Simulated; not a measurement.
**CsHgF3, a database entry at a rescaled volume**

```yaml
crystal:
  lattice:
    - [4.61272, 0.00000, 0.00000]
    - [0.00000, 4.61272, 0.00000]
    - [0.00000, 0.00000, 4.61272]
  atoms:
    - { symbol: Cs, position: [0.00000, 0.00000, 0.00000] }
    - { symbol: Hg, position: [0.50000, 0.50000, 0.50000] }
    - { symbol: F, position: [0.00000, 0.50000, 0.50000] }
    - { symbol: F, position: [0.50000, 0.00000, 0.50000] }
    - { symbol: F, position: [0.50000, 0.50000, 0.00000] }
```

Level: PBE, no spin polarisation; 420 eV; 7×7×7 Γ-centred mesh; fermi-dirac occupations (width 0.1 eV); the program, fixed geometry.

Q: How is the charge shared?

A: Bader charges in e: Cs +0.91, Hg +1.24, F -0.72. In the mean Hg gives up most and F takes most.

Q: Describe some of the short contacts.

A: Hg–F at 2.31 Å: least valence density 0.39 e/Å³ and ELF 0.12 there. Cs–F at 3.26 Å: least valence density 0.06 e/Å³ and ELF 0.03 there, a closed-shell (ionic or weak) contact. Both are smooth PAW fields, read partly inside the augmentation spheres.

Q: What does the stress say?

A: The pressure is 1.9 GPa (compression positive), so with the atoms held at these fractions the cell would first expand.

Q: Is there a gap, and of what kind?

A: The gap is 0.67 eV, indirect (the least direct gap found is 2.66 eV).

Origin: a database entry at a rescaled volume. Caveats: no spin-orbit coupling, which can shift this gap by tenths of an eV.

The run behind this (5 atoms in its input) took 34 s on one thread (processor not recorded). The program was a development build.
